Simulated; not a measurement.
MnAu₂ (I4/mmm): spiral energies by the generalised Bloch theorem

```
CELL_PARAMETERS angstrom
-1.68150 1.68150 4.29600
1.68150 -1.68150 4.29600
1.68150 1.68150 -4.29600
ATOMIC_POSITIONS crystal
Mn 0.00000 0.00000 0.00000
Au 0.35000 0.35000 0.00000
Au 0.65000 0.65000 0.00000
```

The source of the geometry is a structure as deposited in COD (the entry's cell lengths or inner coordinates differ somewhat from later room-temperature determinations); atoms and cell stay fixed.

Functional, mesh and filling: PBE, 12×12×12 k mesh, Fermi–Dirac smearing of 0.05 eV. PAW means the program on its default frozen-core files. Site moments are integrated in spheres about the atoms. Start moments (μB): Mn1 3.8.

Flat spirals without spin–orbit coupling: moments start in the xy plane and turn about z by q·R from cell to cell, and their directions inside a cell are free. q runs from Γ to M = (0.500, 0.500, -0.500) in reciprocal cell vectors. Energies count from each method's run at q = 0. Each q is a vector of the k mesh, and the mesh is shifted by q/2 where needed, so that both spin components are sampled on the same points as at q = 0. In the program a GGA is taken by the program's default for non-collinear spins.

Q: Where along the line is the energy lowest?

A: q = 0 is the lowest point of the line, so the state at q = 0 is stable against these spirals.
```json
{"fraction of Γ–M": "0.000", "|q| (1/Å)": "0.000", "ΔF PAW (meV/cell)": "0.0", "largest moment, PAW (μB)": "3.81"}
{"fraction of Γ–M": "0.167", "|q| (1/Å)": "0.122", "ΔF PAW (meV/cell)": "+3.5", "largest moment, PAW (μB)": "3.82"}
{"fraction of Γ–M": "0.333", "|q| (1/Å)": "0.244", "ΔF PAW (meV/cell)": "+13.6", "largest moment, PAW (μB)": "3.82"}
{"fraction of Γ–M": "0.500", "|q| (1/Å)": "0.366", "ΔF PAW (meV/cell)": "+33.2", "largest moment, PAW (μB)": "3.84"}
{"fraction of Γ–M": "0.667", "|q| (1/Å)": "0.488", "ΔF PAW (meV/cell)": "+64.9", "largest moment, PAW (μB)": "3.85"}
{"fraction of Γ–M": "0.833", "|q| (1/Å)": "0.609", "ΔF PAW (meV/cell)": "+104.7", "largest moment, PAW (μB)": "3.86"}
{"fraction of Γ–M": "1.000", "|q| (1/Å)": "0.731", "ΔF PAW (meV/cell)": "+126.1", "largest moment, PAW (μB)": "3.88"}
```

Q: The line ends at half a reciprocal vector. Fit ΔF(f) = A₁(1 − cos πf) + A₂(1 − cos 2πf) to the PAW points, leaving out f = 0.500. What does it give?

A: A₁ = +61.0 and A₂ = -14.4 meV/cell, with a worst miss of 5.0 meV. At f = 0.500 the fit gives +32.2 meV against the computed +33.2. In a Heisenberg model A₁ and A₂ sum the couplings to the first and second lattice planes normal to q.

The runs typed with the search for lower states off end where their start leads. Spin–orbit coupling is left out although heavy atoms are present. None of this fixes the real material's magnetic order: only patterns that fit the cell were computed, at zero temperature, with a functional that can overstate moments.

Time and hardware: 7 timed runs behind this (inputs of 3 atoms) took 95 s to 2.1 min of wall time each (median 1.8 min), on 2 threads of Arm Neoverse V2. Launch command: `dft run input.yaml --threads 2 --pin off --max-ram 6144MiB --backend cpu --events-out ev --progress --plain --runs-dir out`. The hosts were shared with other jobs. The program was a development build.
